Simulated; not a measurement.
# ZrRu: all-electron results

```xyz
2
Lattice="3.2500 0.0000 0.0000 0.0000 3.2500 0.0000 0.0000 0.0000 3.2500" Properties=species:S:1:pos:R:3 pbc="T T T"
Zr    1.6250    1.6250    1.6250
Ru    0.0000    0.0000    0.0000
```

Atoms are numbered in the order listed.

The cell comes from COD entry 1539013, which wasn't checked; take it as a given geometry.

Levels of theory: DFT, PBEsol, all-electron LAPW, scalar-relativistic; DFT, PBEsol, PAW with the program's default frozen-core files, scalar-relativistic.

For LAPW: a Γ-centred 13×13×13 k mesh, Fermi–Dirac smearing of 0.08 eV, basis error target 0.25 meV/atom, no spin polarisation. PAW takes a cutoff of 420 eV at this cell (files made with PBE, cores remade for this functional). The runs share mesh, smearing and spin set-up. Values come from LAPW unless marked.

```yaml
Pressure_at_this_cell: -3.16 GPa
Band_gap: "none: bands cross the Fermi level, a metal"
Density_of_states_at_the_Fermi_level_0.2_eV_bin: 0.47 states/eV per cell
Löwdin_charges_with_0.14_e_of_the_cell_spilling_out_of_the_atomic_basis_so_their_sizes_and_signs_hang_on_that_basis: Zr1 0.27, Ru2 -0.12 e
Bader_charges_from_the_PAW_run: Zr1 +1.39, Ru2 -1.39 e
Volume_per_atom: 17.16 Å³
```

Of two timed runs behind this (inputs of 2 atoms), the shorter took 10 s of wall time and the longer 30 s, on one thread of Intel Xeon 6975P-C (Granite Rapids). Launch command: `dft run input.yaml --threads 1 --pin off --max-ram 3072MiB --backend cpu --events-out ev --progress --plain --runs-dir out`. The hosts were shared, so the times are rough. The program was a development build.
